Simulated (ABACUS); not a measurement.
Runs of ABACUS 3.10.1 on VO2. Symmetry: C2/m, No. 12, monoclinic system. Conventional cell: a = 5.024 Å, b = 3.067 Å, c = 5.048 Å, α = 90.00°, β = 107.92°, γ = 90.00°. V (site symmetry 2/m) is surrounded by 6 O at 1.89 to 2.02 Å. O (site symmetry m) has 3 V at 1.89 to 2.02 Å as nearest neighbours. The cell comes from a database or a generator and needn't be the stable form of this composition.

```csv
level,gap on the mesh (eV),pressure (GPa),moment (μB),largest force (eV/Å)
PBEsol,none,-12.4,1.00,0.75
LDA,none,-16.7,1.00,0.93
PW91,none,(a),1.00,0.56
SOGGA,none,-13.2,1.00,(b)
PBE,none,-7.1,1.00,0.51
```

Alike in all rows: task single point; potentials or basis SG15 ONCV 1.2 PBE, plane waves; spin collinear, ferromagnetic start; cell as given; k mesh 10 × 10 × 6; cutoff (eV) 1143; smearing fermi-dirac 0.05 eV.

**Question.** Estimate the missing entries.

**Answer.** (a) -7.4; (b) 0.77.

Caveats: semilocal functionals often make such compounds metallic where correlation or magnetic order opens a gap, which also shifts bond lengths; the potentials were made for another functional, which shifts forces and pressure (some runs).

A gap of «none» marks a metal or a gap under the smearing width.

Wall-clock times with 3 atoms in the input: PW91 single point, 3.7 min; LDA single point, 3.7 min; PBE single point, 4.1 min; PBEsol single point, 5.1 min; SOGGA single point, 5.2 min. They ran on 4 MPI ranks of AMD EPYC (Zen 3). Launch command: `OMP_NUM_THREADS=1 mpirun -np 4 abacus > log`. The times give a sense of scale, and aren't a controlled comparison. The hosts were shared with other jobs.
